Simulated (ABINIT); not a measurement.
# ZrN (Fm-3m) in ABINIT: a series of runs, part 2 of 2

ABINIT 10.8.3 (patched build). The steps go on from the part before.

## (4) Equation of state, PBEsol

run.abi

```
# Datasets: one volume each
ndtset 7
getwfk -1
scalecart1 3*0.9795861087
scalecart2 3*0.9864848297
scalecart3 3*0.9932883884
scalecart4 3*1.0000000000
scalecart5 3*1.0066227096
scalecart6 3*1.0131594038
scalecart7 3*1.0196128224

# Pseudopotentials
pp_dirpath "./"
pseudos "Zr.GGA_PBE-JTH.xml, N.GGA_PBE-JTH.xml"

# Structure
acell 3*1.0
rprim
     0.0000000000     4.3463700866     4.3463700866
     4.3463700866     0.0000000000     4.3463700866
     4.3463700866     4.3463700866     0.0000000000
ntypat 2
znucl 40 7
natom 2
typat 1 2
xred
     0.5000000000     0.5000000000     0.5000000000
     0.0000000000     0.0000000000     0.0000000000

# Plane-wave basis
ecut 25.0
pawecutdg 47.0

# k points
kptopt 1
ngkpt 10 10 10
nshiftk 1
shiftk 0.0 0.0 0.0

# Exchange and correlation
ixc -116133

# Bands and occupations
nband 13
occopt 3
tsmear 0.00183747

# SCF cycle
nstep 100
tolvrs 1.0e-9

# Output
iomode 3
prtwf 1
prtden 0
prteig 0
prtebands 0
enunit 2
```

Potentials or basis: JTH PAW PBE v2.0.

Launch:

```bash
abinit run.abi > log 2>&1
```

run.abo:

```text
.Version 10.8.3 of ABINIT
 DATASET    1 : space group Fm -3 m (#225); Bravais cF (face-center cubic)
================================================================================
 Values of the parameters that define the memory need for DATASET  1.
     intxc =       0    ionmov =       0      iscf =      17    lmnmax =      18
     lnmax =       6     mgfft =      30  mpssoang =       3    mqgrid =    3001
     natom =       2  nloc_mem =       2    nspden =       1   nspinor =       1
    nsppol =       1      nsym =      48    n1xccc =       1    ntypat =       2
    occopt =       3   xclevel =       2
       mpw =         930          nfft =       27000          nkpt =          47
 PAW method is used; the additional fine FFT grid is defined by:
   mgfftf=        40    nfftf =     64000
================================================================================
================================================================================
[... 71 lines left out ...]
 DATASET    7 : space group Fm -3 m (#225); Bravais cF (face-center cubic)
================================================================================
 Values of the parameters that define the memory need for DATASET  7.
     intxc =       0    ionmov =       0      iscf =      17    lmnmax =      18
     lnmax =       6     mgfft =      30  mpssoang =       3    mqgrid =    3001
     natom =       2  nloc_mem =       2    nspden =       1   nspinor =       1
    nsppol =       1      nsym =      48    n1xccc =       1    ntypat =       2
    occopt =       3   xclevel =       2
       mpw =        1050          nfft =       27000          nkpt =          47
 PAW method is used; the additional fine FFT grid is defined by:
   mgfftf=        40    nfftf =     64000
================================================================================
================================================================================

--------------------------------------------------------------------------------
------------- Echo of variables that govern the present computation ------------
--------------------------------------------------------------------------------
 -outvars: echo values of preprocessed input variables --------
            acell      1.0000000000E+00  1.0000000000E+00  1.0000000000E+00 Bohr
              amu      9.12240000E+01  1.40067400E+01
             ecut      2.50000000E+01 Hartree
           enunit           2
           getwfk          -1
              ixc     -116133
           jdtset        1    2    3    4    5    6    7
         kptrlatt       10    0    0      0   10    0      0    0   10
          kptrlen1     6.02121755E+01
          kptrlen2     6.06362189E+01
          kptrlen3     6.10544129E+01
          kptrlen4     6.14669552E+01
          kptrlen5     6.18740330E+01
          kptrlen6     6.22758237E+01
          kptrlen7     6.26724957E+01
            natom           2
            nband          13
           ndtset           7
            ngfft          30      30      30
          ngfftdg          40      40      40
             nkpt          47
            nstep         100
             nsym          48
           ntypat           2
           occopt           3
        pawecutdg      4.70000000E+01 Hartree
         pawxcdev           0
           prtden           0
        prtebands           0
           prteig           0
            rprim1     0.0000000000E+00  4.2576437601E+00  4.2576437601E+00
                       4.2576437601E+00  0.0000000000E+00  4.2576437601E+00
                       4.2576437601E+00  4.2576437601E+00  0.0000000000E+00
            rprim2     0.0000000000E+00  4.2876281547E+00  4.2876281547E+00
[... 47 lines left out ...]
                       0.0000000000E+00  0.0000000000E+00  0.0000000000E+00
            xcart7     4.4316146712E+00  4.4316146712E+00  4.4316146712E+00
                       0.0000000000E+00  0.0000000000E+00  0.0000000000E+00
             xred      5.0000000000E-01  5.0000000000E-01  5.0000000000E-01
                       0.0000000000E+00  0.0000000000E+00  0.0000000000E+00
            znucl       40.00000    7.00000

================================================================================

 chkinp: Checking input parameters for consistency, jdtset=   1.

 chkinp: Checking input parameters for consistency, jdtset=   2.
[... 31 lines left out ...]
 getcut: wavevector=  0.0000  0.0000  0.0000  ngfft=  30  30  30
         ecut(hartree)=     25.000   => boxcut(ratio)=   2.21607

 getcut : COMMENT -
  Note that boxcut > 2.2 ; recall that boxcut=Gcut(box)/Gcut(sphere) = 2
  is sufficient for exact treatment of convolution.
  Such a large boxcut is a waste : you could raise ecut
  e.g. ecut=   30.693588 Hartrees makes boxcut=2

 Fine grid specifications (used for densities):

 getcut: wavevector=  0.0000  0.0000  0.0000  ngfft=  40  40  40
         ecut(hartree)=     47.000   => boxcut(ratio)=   2.15259

--- Pseudopotential description ------------------------------------------------
- pspini: atom type   1  psp file is ./Zr.GGA_PBE-JTH.xml
 Pseudopotential format is: paw10
 basis_size (lnmax)=  6 (lmn_size= 18), orbitals=   0   0   1   1   2   2
 Spheres core radius: rc_sph= 2.22030268
 Shapefunction is BESSEL type: shapef(r,l)=aa(1,l)*jl(q(1,l)*r)+aa(2,l)*jl(q(2,l)*r)
 Radius for shape functions =  2.22030268
 Compensation charge density is not taken into account in XC energy/potential

- pspini: atom type   2  psp file is ./N.GGA_PBE-JTH.xml
 Pseudopotential format is: paw10
 basis_size (lnmax)=  4 (lmn_size=  8), orbitals=   0   0   1   1
 Spheres core radius: rc_sph= 1.20497474
 Shapefunction is SIN type: shapef(r)=[sin(pi*r/rshp)/(pi*r/rshp)]**2
 Radius for shape functions =  1.00243812
 Compensation charge density is not taken into account in XC energy/potential

   3.17775973E+02                                ecore*ucvol(ha*bohr**3)
--------------------------------------------------------------------------------

[... 178 lines left out ...]
 getcut: wavevector=  0.0000  0.0000  0.0000  ngfft=  30  30  30
         ecut(hartree)=     25.000   => boxcut(ratio)=   2.20057

 getcut : COMMENT -
  Note that boxcut > 2.2 ; recall that boxcut=Gcut(box)/Gcut(sphere) = 2
  is sufficient for exact treatment of convolution.
  Such a large boxcut is a waste : you could raise ecut
  e.g. ecut=   30.265794 Hartrees makes boxcut=2

 Fine grid specifications (used for densities):

 getcut: wavevector=  0.0000  0.0000  0.0000  ngfft=  40  40  40
         ecut(hartree)=     47.000   => boxcut(ratio)=   2.13754
--------------------------------------------------------------------------------
[... 1093 lines left out ...]
-Cartesian components of stress tensor (GPa)         [Pressure= -2.0222E+01 GPa]
- sigma(1 1)=  2.02215391E+01  sigma(3 2)=  0.00000000E+00
- sigma(2 2)=  2.02215391E+01  sigma(3 1)=  0.00000000E+00
- sigma(3 3)=  2.02215391E+01  sigma(2 1)=  0.00000000E+00

== END DATASET(S) ==============================================================
================================================================================

 -outvars: echo values of variables after computation  --------
            acell      1.0000000000E+00  1.0000000000E+00  1.0000000000E+00 Bohr
           etotal1    -5.7635620052E+01
           etotal2    -5.7636239690E+01
           etotal3    -5.7636211607E+01
           etotal4    -5.7635598666E+01
           etotal5    -5.7634464087E+01
           etotal6    -5.7632859990E+01
           etotal7    -5.7630835691E+01
            fcart1    -0.0000000000E+00 -0.0000000000E+00 -0.0000000000E+00
                      -0.0000000000E+00 -0.0000000000E+00 -0.0000000000E+00
            fcart2    -0.0000000000E+00 -0.0000000000E+00 -0.0000000000E+00
                      -0.0000000000E+00 -0.0000000000E+00 -0.0000000000E+00
            fcart3    -0.0000000000E+00 -0.0000000000E+00 -0.0000000000E+00
                      -0.0000000000E+00 -0.0000000000E+00 -0.0000000000E+00
            fcart4    -0.0000000000E+00 -0.0000000000E+00 -0.0000000000E+00
                      -0.0000000000E+00 -0.0000000000E+00 -0.0000000000E+00
            fcart5    -0.0000000000E+00 -0.0000000000E+00 -0.0000000000E+00
                      -0.0000000000E+00 -0.0000000000E+00 -0.0000000000E+00
[... 38 lines left out ...]
                       0.0000000000E+00  0.0000000000E+00  0.0000000000E+00
           xangst1     2.2530480485E+00  2.2530480485E+00  2.2530480485E+00
                       0.0000000000E+00  0.0000000000E+00  0.0000000000E+00
           xangst2     2.2689151068E+00  2.2689151068E+00  2.2689151068E+00
                       0.0000000000E+00  0.0000000000E+00  0.0000000000E+00
           xangst3     2.2845632917E+00  2.2845632917E+00  2.2845632917E+00
                       0.0000000000E+00  0.0000000000E+00  0.0000000000E+00
           xangst4     2.2999999984E+00  2.2999999984E+00  2.2999999984E+00
                       0.0000000000E+00  0.0000000000E+00  0.0000000000E+00
           xangst5     2.3152322305E+00  2.3152322305E+00  2.3152322305E+00
                       0.0000000000E+00  0.0000000000E+00  0.0000000000E+00
           xangst6     2.3302666271E+00  2.3302666271E+00  2.3302666271E+00
                       0.0000000000E+00  0.0000000000E+00  0.0000000000E+00
           xangst7     2.3451094899E+00  2.3451094899E+00  2.3451094899E+00
                       0.0000000000E+00  0.0000000000E+00  0.0000000000E+00
             xred      5.0000000000E-01  5.0000000000E-01  5.0000000000E-01
                       0.0000000000E+00  0.0000000000E+00  0.0000000000E+00
 Calculation completed.
```

What came out:

```yaml
Equilibrium_volume: 11.79 Å³/atom
Bulk_modulus: 268 GPa
Pressure_derivative_of_the_bulk_modulus: 4.3
```

Energy against volume, from the lowest point:
```tsv
volume (Å³/atom)	energy (meV/atom)
11.437	8.43
11.680	0.00
11.924	0.38
12.167	8.72
12.410	24.16
12.654	45.98
12.897	73.53
```

Caveat: the cutoff is too short for stress, so the log's stress isn't used; pressures at fixed basis lie under the slope of the energies; the PAW data sets were made with another functional, which shifts forces and pressure a little.

## (5) Band structure, PBE

run.abi

```
# Datasets: ground state, then fixed potential
ndtset 2

# Pseudopotentials
pp_dirpath "./"
pseudos "Zr.upf, N.upf"

# Structure
acell 6.1466955236 6.1466955236 6.1466955236
rprim
     0.0000000000     0.7071067812     0.7071067812
     0.7071067812     0.0000000000     0.7071067812
     0.7071067812     0.7071067812     0.0000000000
ntypat 2
znucl 40 7
natom 2
typat 1 2
xred
     0.5000000000     0.5000000000     0.5000000000
     0.0000000000     0.0000000000     0.0000000000

# Plane-wave basis
ecut 42.0

# Exchange and correlation
ixc 11

# Bands and occupations
occopt 3
tsmear 0.05 eV

# SCF cycle
nstep 100

# Output
iomode 3
prtwf 0
prteig 0
prtebands 0
prtden1 1

# Dataset 1
kptopt1 1
ngkpt1 10 10 10
nshiftk1 1
shiftk1 0.0 0.0 0.0
nband1 13
tolvrs1 1.0e-10

# Dataset 2: bands along G-X-W-K-G-L-U-W-L-K
iscf2 -2
getden2 1
nband2 17
nbdbuf2 2
tolwfr2 1.0e-12
kptopt2 -9
ndivsm2 6
prteig2 1
prtvol2 -3
kptbounds2
     0.0000000000     0.0000000000     0.0000000000
     0.5000000000     0.0000000000     0.5000000000
     0.5000000000     0.2500000000     0.7500000000
     0.3750000000     0.3750000000     0.7500000000
     0.0000000000     0.0000000000     0.0000000000
     0.5000000000     0.5000000000     0.5000000000
     0.6250000000     0.2500000000     0.6250000000
     0.5000000000     0.2500000000     0.7500000000
     0.5000000000     0.5000000000     0.5000000000
     0.3750000000     0.3750000000     0.7500000000
```

Potentials or basis: PseudoDojo NC SR PBE v0.4.1 standard.

Launch:

```bash
abinit run.abi > log 2>&1
```

run.abo:

```text
.Version 10.8.3 of ABINIT
 DATASET    1 : space group Fm -3 m (#225); Bravais cF (face-center cubic)
================================================================================
 Values of the parameters that define the memory need for DATASET  1.
     intxc =       0    ionmov =       0      iscf =       7    lmnmax =       6
     lnmax =       6     mgfft =      36  mpssoang =       3    mqgrid =    3001
     natom =       2  nloc_mem =       1    nspden =       1   nspinor =       1
    nsppol =       1      nsym =      48    n1xccc =    2501    ntypat =       2
    occopt =       3   xclevel =       2
       mpw =        2162          nfft =       46656          nkpt =          47
================================================================================
================================================================================

 DATASET    2 : space group Fm -3 m (#225); Bravais cF (face-center cubic)
================================================================================
 Values of the parameters that define the memory need for DATASET  2.
     intxc =       0    ionmov =       0      iscf =      -2    lmnmax =       6
     lnmax =       6     mgfft =      36  mpssoang =       3    mqgrid =    3001
     natom =       2  nloc_mem =       1    nspden =       1   nspinor =       1
    nsppol =       1      nsym =      48    n1xccc =    2501    ntypat =       2
    occopt =       3   xclevel =       2
       mpw =        2162          nfft =       46656          nkpt =         103
================================================================================
[... 1421 lines left out ...]
   0.51763    0.60752    0.61952    0.69769    0.74306    0.84906    0.91399    0.96484
   1.04174
 kpt# 101, nband= 17, wtk=  1.00000, kpt=  0.4000  0.4000  0.7000 (reduced coord)
  -1.31648   -0.52998   -0.52115   -0.50871   -0.04790    0.28151    0.32221    0.32544
   0.50280    0.61231    0.62360    0.69139    0.73279    0.86897    0.90762    0.95912
   1.06176
 kpt# 102, nband= 17, wtk=  1.00000, kpt=  0.3875  0.3875  0.7250 (reduced coord)
  -1.31634   -0.52803   -0.52329   -0.50946   -0.05220    0.29114    0.32500    0.33166
   0.48866    0.61815    0.62858    0.68782    0.72150    0.88066    0.89923    0.96102
   1.07817
 kpt# 103, nband= 17, wtk=  1.00000, kpt=  0.3750  0.3750  0.7500 (reduced coord)
  -1.31626   -0.52792   -0.52320   -0.51010   -0.05577    0.29966    0.32647    0.33777
   0.47543    0.62437    0.63415    0.68752    0.70924    0.88192    0.88827    0.97420
   1.08435

== END DATASET(S) ==============================================================
================================================================================

 -outvars: echo values of variables after computation  --------
            acell      6.1466955236E+00  6.1466955236E+00  6.1466955236E+00 Bohr
           etotal1    -6.1123374047E+01
            fcart1    -0.0000000000E+00 -0.0000000000E+00 -0.0000000000E+00
                      -0.0000000000E+00 -0.0000000000E+00 -0.0000000000E+00
            rprim      0.0000000000E+00  7.0710678120E-01  7.0710678120E-01
                       7.0710678120E-01  0.0000000000E+00  7.0710678120E-01
                       7.0710678120E-01  7.0710678120E-01  0.0000000000E+00
           strten1     2.1877807408E-05  2.1877807408E-05  2.1877807408E-05
                       0.0000000000E+00  0.0000000000E+00  0.0000000000E+00
           xangst      2.2999999985E+00  2.2999999985E+00  2.2999999985E+00
                       0.0000000000E+00  0.0000000000E+00  0.0000000000E+00
             xred      5.0000000000E-01  5.0000000000E-01  5.0000000000E-01
                       0.0000000000E+00  0.0000000000E+00  0.0000000000E+00
 Calculation completed.
```

Results:

```yaml
Free_energy: -1663.2517 eV
Pressure: -0.6 GPa
Band_gap_on_the_k_mesh: none (metal or under the smearing width)
Valence_electrons_inside_the_program's_atomic_spheres: Zr 8.42; N 5.19
```

Levels at the corners of the path, in eV from the Fermi level:
```csv
point,band 5,band 6,band 7,band 8,band 9,band 10,band 11,band 12
Γ,-16.27,-2.69,-2.69,-2.69,-0.43,-0.43,-0.43,1.53
X,-15.73,-4.62,-3.47,-3.21,-3.21,3.30,4.42,4.42
W,-15.15,-5.44,-4.78,-4.78,0.97,0.97,4.43,4.50
K,-15.19,-5.52,-4.79,-4.48,-0.74,3.32,3.58,5.04
Γ,-16.27,-2.69,-2.69,-2.69,-0.43,-0.43,-0.43,1.53
L,-14.11,-7.66,-5.69,-5.69,2.92,3.00,3.00,4.70
U,-15.19,-5.52,-4.79,-4.48,-0.74,3.32,3.58,5.04
W,-15.15,-5.44,-4.78,-4.78,0.97,0.97,4.43,4.50
L,-14.11,-7.66,-5.69,-5.69,2.92,3.00,3.00,4.70
K,-15.19,-5.52,-4.79,-4.48,-0.74,3.32,3.58,5.04
```

## (6) Band structure, AM05

Edit run.abi of step 5 so:

```diff
@@ -5,10 +5,10 @@
 pp_dirpath "./"
-pseudos "Zr.upf, N.upf"
+pseudos "Zr.GGA_PBE-JTH.xml, N.GGA_PBE-JTH.xml"
 
 # Structure
-acell 6.1466955236 6.1466955236 6.1466955236
+acell 3*1.0
 rprim
-     0.0000000000     0.7071067812     0.7071067812
-     0.7071067812     0.0000000000     0.7071067812
-     0.7071067812     0.7071067812     0.0000000000
+     0.0000000000     4.3463700866     4.3463700866
+     4.3463700866     0.0000000000     4.3463700866
+     4.3463700866     4.3463700866     0.0000000000
 ntypat 2
@@ -22,6 +22,7 @@
 # Plane-wave basis
-ecut 42.0
+ecut 25.0
+pawecutdg 47.0
 
 # Exchange and correlation
-ixc 11
+ixc -120135
 
@@ -39,2 +40,3 @@
 prtebands 0
+enunit 1
 prtden1 1
@@ -47,3 +49,3 @@
 nband1 13
-tolvrs1 1.0e-10
+tolvrs1 1.0e-9
```

Potentials or basis: JTH PAW PBE v2.0.

Launch:

```bash
abinit run.abi > log 2>&1
```

The run converged. Its results:

```yaml
Free_energy: -1566.9476 eV
Band_gap_on_the_k_mesh: none (metal or under the smearing width)
Valence_electrons_inside_the_program's_atomic_spheres: Zr 9.07; N 2.55
```

Levels at the corners of the path, in eV from the Fermi level:
| point | band 6 | band 7 | band 8 | band 9 | band 10 | band 11 |
| --- | --- | --- | --- | --- | --- | --- |
| Γ | -2.65 | -2.65 | -2.65 | -0.43 | -0.43 | -0.43 |
| X | -4.60 | -3.51 | -3.17 | -3.17 | 3.31 | 4.50 |
| W | -5.42 | -4.77 | -4.77 | 0.98 | 0.98 | 4.51 |
| K | -5.51 | -4.77 | -4.45 | -0.74 | 3.36 | 3.64 |
| Γ | -2.65 | -2.65 | -2.65 | -0.43 | -0.43 | -0.43 |
| L | -7.67 | -5.67 | -5.67 | 2.97 | 3.05 | 3.05 |
| U | -5.51 | -4.77 | -4.45 | -0.74 | 3.36 | 3.64 |
| W | -5.42 | -4.77 | -4.77 | 0.98 | 0.98 | 4.51 |
| L | -7.67 | -5.67 | -5.67 | 2.97 | 3.05 | 3.05 |
| K | -5.51 | -4.77 | -4.45 | -0.74 | 3.36 | 3.64 |

Caveat: the cutoff is too short for stress, so the log's stress isn't used; the PAW data sets were made with another functional, which shifts forces and pressure a little.

## (7) The runs side by side

| task | level | potentials or basis | cutoff (eV) | fine-grid cutoff | gap on the mesh (eV) | V0 of scaled cells (Å³/atom) | B0 (GPa) |
| --- | --- | --- | --- | --- | --- | --- | --- |
| equation of state | PBE | JTH PAW PBE v2.0 | 680 | 1278.94 eV | - | 12.12 | 249 |
| band structure | RPBE | JTH PAW PBE v2.0 | 680 | 1278.94 eV | none | - | - |
| equation of state | PBEsol | JTH PAW PBE v2.0 | 680 | 1278.94 eV | - | 11.79 | 268 |
| band structure | PBE | PseudoDojo NC SR PBE v0.4.1 standard | 1143 | - | none | - | - |
| band structure | AM05 | JTH PAW PBE v2.0 | 680 | 1278.94 eV | none | - | - |

Alike in all rows: no spin polarisation; cell as given; k mesh 10 × 10 × 10; smearing fermi-dirac 0.05 eV.

Caveats: the PAW data sets were made with another functional, which shifts forces and pressure a little (some runs); pressures at fixed basis lie under the slope of the energies (some runs).

Absolute energies hang on the potentials; compare differences alone.
